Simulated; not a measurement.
# Lu on a Mg site in MgS

Level of theory: PBE, collinear spin where a state has unpaired electrons to hold, scalar-relativistic; plane waves to 420 eV (PAW set soft_2), k-mesh 2×2×2 shifted by half a step.

The relaxed host crystal (Kohn–Sham gap 2.76 eV over the whole zone):

```
CELL_PARAMETERS angstrom
0.00000 2.61488 2.61488
2.61488 0.00000 2.61488
2.61488 2.61488 0.00000
ATOMIC_POSITIONS crystal
Mg 0.00000 0.00000 0.00000
S 0.50000 0.50000 0.50000
```

Supercell of 32 atoms, rows of the matrix [[1,1,1],[1,-3,1],[1,1,-3]] times the cell vectors; Lu on a Mg site at (0.000, 0.000, 0.000) in fractions of the cell above. Atoms are relaxed at the host's cell, from a start shaken by 0.03 Å near the defect; charged cells sit in a uniform background.

Distances from the Lu atom (Å), by shell of the perfect crystal:

```csv
shell,perfect crystal,charge +1,charge 0
6 S,2.61,2.65,2.65
```

```json
{"charge": "+1", "moment of the cell (μB)": "0.00", "moment on Lu (μB)": "0.00", "4f electrons on Lu": "–", "gap of the cell on the mesh (eV)": "3.80", "carriers": "none in the bands"}
{"charge": "0", "moment of the cell (μB)": "0.56", "moment on Lu (μB)": "0.01", "4f electrons on Lu": "14.0", "gap of the cell on the mesh (eV)": "0.00", "carriers": "in a band of the host or near its edge"}
```

On this mesh the host's own supercell has a gap of 3.70 eV.

At charge 0 a carrier lies in a band of the host or at its edge (levels aligned by the semicore states), so it isn't shown to be bound to the defect (semilocal functionals spread carriers too far and can miss a bound one), and no level is taken from that state.

No formation energy is given, since the neutral cell holds a carrier in a band.

Caveats: semilocal functionals make gaps too small, which shifts levels too; small supercell, so energies and levels can be off by tenths of an eV; one random start near the defect, so other minima are possible.

Lutetium behaves here as a trivalent ion on a divalent site. In the +1 cell it has lost its three valence electrons, two to the sulphide framework and the third removed from the cell, leaving no moment and a gap close to that of the host on the same mesh, with no sign of a deep defect level. The electron added in the neutral cell barely touches the dopant: the filled 4f shell has no room for it, the moment on Lu is only 0.01 μB, and the Lu–S distance stays at 2.65 Å. The fractional cell moment therefore probably reflects a partly spin-polarised band filling rather than a local spin.

The modest expansion from 2.61 Å fits an ion larger than Mg²⁺, whose size is partly offset by the stronger pull of its higher charge on the sulphide neighbours and by the stiffness of the surrounding lattice. The results support donor-like behaviour of the isolated substituent, but they don't show that Lu would make MgS n-type, since compensation by native acceptors such as Mg vacancies could remove the electrons.

Timing: 6 of the runs behind this needed 0.92 s to 2.3 min of wall time each (median 3.6 s), on 8 threads of Arm Neoverse V1. Among them: PBE cell relaxation (2 atoms), 0.97 s; PBE single point (32 atoms), 3.5 s; PBE phonon run, 3.7 s; PBE relaxation (2 runs, 32 atoms), 33 s to 2.3 min each. Launch command: `dft run input.yaml --threads 8 --pin off --max-ram 14336MiB --backend cpu --events-out ev --progress --plain --runs-dir out`. Each time covers all that its run computed. The machines were shared, so the times are rough. The program was a development build.
